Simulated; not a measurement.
Runs of the program on Cu3Ge. It takes space group P-6m2 (No. 187, hexagonal). Conventional cell: a = 2.728 Å, b = 2.728 Å, c = 8.269 Å, α = 90.00°, β = 90.00°, γ = 120.00°. Ge (site symmetry -6m2) has 6 Cu at 2.65 Å and 6 Ge at 2.73 Å as nearest neighbours. Cu (site symmetry 3m) is surrounded by 9 Cu at 2.55 to 2.73 Å and 3 Ge at 2.65 Å. Around Cu (site symmetry -6m2) lie 12 Cu at 2.55 to 2.73 Å. The cell comes from a database or a generator and needn't be the stable form of this composition.

```tsv
task	level	cell	cutoff (eV)	basis error allowed	gap on the mesh (eV)	pressure (GPa)	largest force (eV/Å)
single point	PBEsol	atoms moved at random, drawn with an rms of 0.05 Å	324	0.001 eV/atom	none	-5.0	0.46
band structure	r2SCAN	as given	274	0.002 eV/atom	-	(a)	0.02
band structure	PBEsol	as given	274	0.002 eV/atom	-	-5.6	0.04
single point	PBEsol	as given	297	0.001 eV/atom	none	-5.6	0.04
band structure	LDA	as given	275	0.002 eV/atom	-	-10.1	0.12
```

Alike in all rows: potentials or basis all-electron LAPW, scalar-relativistic; no spin polarisation; k mesh 11 × 11 × 4; smearing fermi-dirac 0.05 eV.

Question: Fill in the values left out.

Answer: (a) -4.0.

A k mesh can miss the band edges, and the runs leave out spin-orbit coupling on Ge.

A gap of «none» marks a metal or a gap under the smearing width.

Wall-clock times with 4 atoms in the input: PBEsol band structure, 98 s; LDA band structure, 1.7 min; r2SCAN band structure, 1.8 min; PBEsol single point (2 runs), 43 s to 4.4 min each. They ran on 2 threads of Arm Neoverse V2 or Intel Xeon at 2.5 GHz (Skylake/Cascade Lake). This isn't a like-for-like benchmark. The hosts were shared, and the program was a development build.
